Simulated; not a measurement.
YHSe in the P-6m2 structure: from stress constants e to strain constants d — the program, plane waves and PAW

Space group P-6m2 (No. 187), 3 atoms in the cell of the first input below: a = 3.844 Å, b = 3.844 Å, c = 3.917 Å, α = 90.00°, β = 90.00°, γ = 120.00°.

The structure comes from the Materials Project database of computed cells (whether it is a measured phase wasn't checked), relaxed without spin–orbit coupling to zero pressure (pressure 0.0 GPa with this functional, without spin–orbit coupling). Functional: PBE.

Input:

```yaml
crystal:
  lattice:
    - [3.8442823694, 0.0, 0.0]
    - [-1.9221411847, 3.3292461912, 0.0]
    - [0.0, 0.0, 3.9168938031]
  atoms:
    - { symbol: H, position: [0.3333333333, 0.6666666667, 0.0] }
    - { symbol: Se, position: [0.6666666667, 0.3333333333, 0.5] }
    - { symbol: "Y", position: [0.0, 0.0, 0.0] }
basis:
  ecutwfc: 420
  ecutrho_ratio: 4
kpoints:
  mp_grid: { grid: [10, 10, 10] }
hamiltonian:
  xc: pbe
scf:
  occupations: { method: fixed }
output:
  forces: true
  stress: true
  eigenvalues: true
  polarization: {}
elastic:
  mode: relaxed_ion
  stencil: two_point
```

```bash
dft run input.yaml --threads 4 --pin off --max-ram 9216MiB --backend cpu --events-out ev --progress --plain --runs-dir out
```

Time: 3.9 min on 4 threads of Intel(R) Xeon(R) Processor @ 2.50GHz (Skylake/Cascade Lake) (shared host), peak memory 0.76 GiB.

Elastic constants with relaxed ions (GPa, engineering shears):

```csv
,xx,yy,zz,yz,xz,xy
xx,167.1,47.8,33.3,0.0,0.0,0.0
yy,47.8,167.1,33.3,0.0,0.0,0.0
zz,33.3,33.3,176.0,0.0,0.0,0.0
yz,0.0,0.0,0.0,61.8,0.0,0.0
xz,0.0,0.0,0.0,0.0,61.8,0.0
xy,0.0,0.0,0.0,0.0,0.0,59.7
```

Proper piezoelectric stress tensor e (C/m²):

|  | xx | yy | zz | yz | xz | xy |
| --- | --- | --- | --- | --- | --- | --- |
| x | 0.000 | 0.000 | 0.000 | 0.000 | 0.000 | -0.338 |
| y | -0.338 | 0.338 | 0.000 | 0.000 | 0.000 | 0.000 |
| z | 0.000 | 0.000 | 0.000 | 0.000 | 0.000 | 0.000 |

Signs follow the polarity of the cell as typed: the inverted crystal has all signs reversed.

Question: Which piezoelectric strain constant d is largest in size (symmetry may tie others with it)?

Answer: d = e C⁻¹ gives d(x; xy) = -5.7 pC/N.

|  | xx | yy | zz | yz | xz | xy |
| --- | --- | --- | --- | --- | --- | --- |
| x | 0.0 | 0.0 | 0.0 | 0.0 | 0.0 | -5.7 |
| y | -2.8 | 2.8 | 0.0 | 0.0 | 0.0 | 0.0 |
| z | 0.0 | 0.0 | 0.0 | 0.0 | 0.0 | 0.0 |

Caveats: no phonons were computed, so distortions that enlarge the cell are untested, and the real phase may be another, perhaps a centrosymmetric one without piezoelectricity.

The shear coefficient of -5.7 pC/N and the normal-strain coefficients of -2.8 and 2.8 pC/N express one independent piezoelectric constant. The factor of two comes from the engineering definition of shear, so the largest entry doesn't mark a separate, stronger mechanism. The horizontal mirror forbids polarization along z under in-plane strain or axial stretching, while the threefold axis cancels the in-plane dipoles under equal biaxial strain. Only a distortion that breaks the threefold symmetry within the plane leaves a net dipole, probably through unequal shifts of the cationic Y and the anionic H and Se sublattices together with electronic redistribution. Hydrostatic pressure therefore produces no polarization in this structure.

The similar axial stiffnesses, 167.1 GPa in the plane and 176.0 GPa along z, suggest a three-dimensionally bonded, largely ionic framework rather than weakly held layers. By symmetry, the conversion from e to d is governed by the in-plane shear stiffness alone, so the stiffness along z doesn't enter it. The total response doesn't reveal how much comes from internal ionic displacement and how much from the electrons.
